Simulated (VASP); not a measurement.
The system is Y2Ti2O7.

```
Y Ti O
1.0
     0.00000    5.04930    5.04930
     5.04930    0.00000    5.04930
     5.04930    5.04930    0.00000
Y Ti O
4 4 14
Direct
  0.12500 0.12500 0.12500
  0.62500 0.12500 0.12500
  0.12500 0.12500 0.62500
  0.12500 0.62500 0.12500
  0.62500 0.62500 0.62500
  0.12500 0.62500 0.62500
  0.62500 0.62500 0.12500
  0.62500 0.12500 0.62500
  0.54970 0.95030 0.95030
  0.70030 0.29970 0.70030
  0.95030 0.54970 0.54970
  0.29970 0.70030 0.29970
  0.95030 0.54970 0.95030
  0.70030 0.70030 0.29970
  0.54970 0.95030 0.54970
  0.29970 0.29970 0.70030
  0.70030 0.29970 0.29970
  0.95030 0.95030 0.54970
  0.29970 0.70030 0.70030
  0.54970 0.54970 0.95030
  0.00000 0.00000 0.00000
  0.25000 0.25000 0.25000
```

* Program: VASP 6.6.1
* Task: relaxation of cell and atoms
* Functional: LDA
* Potentials or basis: VASP PAW LDA potentials, release 64 (Y_sv, Ti_sv, O)
* Cutoff: 600 eV
* k mesh: 6 × 6 × 6
* Occupations: gaussian, width 0.03 eV
* Spin: no spin polarisation

At the start: pressure -6.3 GPa; volume 11.70 Å³/atom.

Problem. Where does the relaxation end?

Solution. Over 7 steps the energy falls by 19.3 meV/atom and the volume is 11.25 Å³/atom (-3.9 %); space group Fd-3m (No. 227, to 0.05 Å).

Step by step:
| step | energy change (eV) | largest force (eV/Å) | pressure (GPa) | volume (Å³) |
| --- | --- | --- | --- | --- |
| 1 | 0.0000 | 0.6268 | -6.32 | 257.47 |
| 2 | -0.1872 | 0.5367 | 7.50 | 240.65 |
| 3 | -0.2911 | 0.5773 | 1.95 | 246.76 |
| 4 | -0.4226 | 0.0659 | 0.35 | 247.17 |
| 5 | -0.4244 | 0.0000 | 0.16 | 247.23 |
| 6 | -0.4244 | 0.0117 | 0.12 | 247.24 |
| 7 | -0.4245 | 0.0093 | -0.13 | 247.54 |

Final structure:
```
Y Ti O
1.0
     0.00000    4.98353    4.98353
     4.98353    0.00000    4.98353
     4.98353    4.98353    0.00000
Y Ti O
4 4 14
Direct
  0.12500 0.12500 0.12500
  0.62500 0.12500 0.12500
  0.12500 0.12500 0.62500
  0.12500 0.62500 0.12500
  0.62500 0.62500 0.62500
  0.12500 0.62500 0.62500
  0.62500 0.62500 0.12500
  0.62500 0.12500 0.62500
  0.54402 0.95598 0.95598
  0.70598 0.29402 0.70598
  0.95598 0.54402 0.54402
  0.29402 0.70598 0.29402
  0.95598 0.54402 0.95598
  0.70598 0.70598 0.29402
  0.54402 0.95598 0.54402
  0.29402 0.29402 0.70598
  0.70598 0.29402 0.29402
  0.95598 0.95598 0.54402
  0.29402 0.70598 0.70598
  0.54402 0.54402 0.95598
  0.00000 0.00000 0.00000
  0.25000 0.25000 0.25000
```

Time and hardware: the LDA cell relaxation behind this (22 atoms in its input) needed 12 min (wall time) on 4 MPI ranks of Intel Xeon 6975P-C (Granite Rapids). Command: `mpirun -np 4 vasp_std > vasp.out`. The host was shared with other jobs.
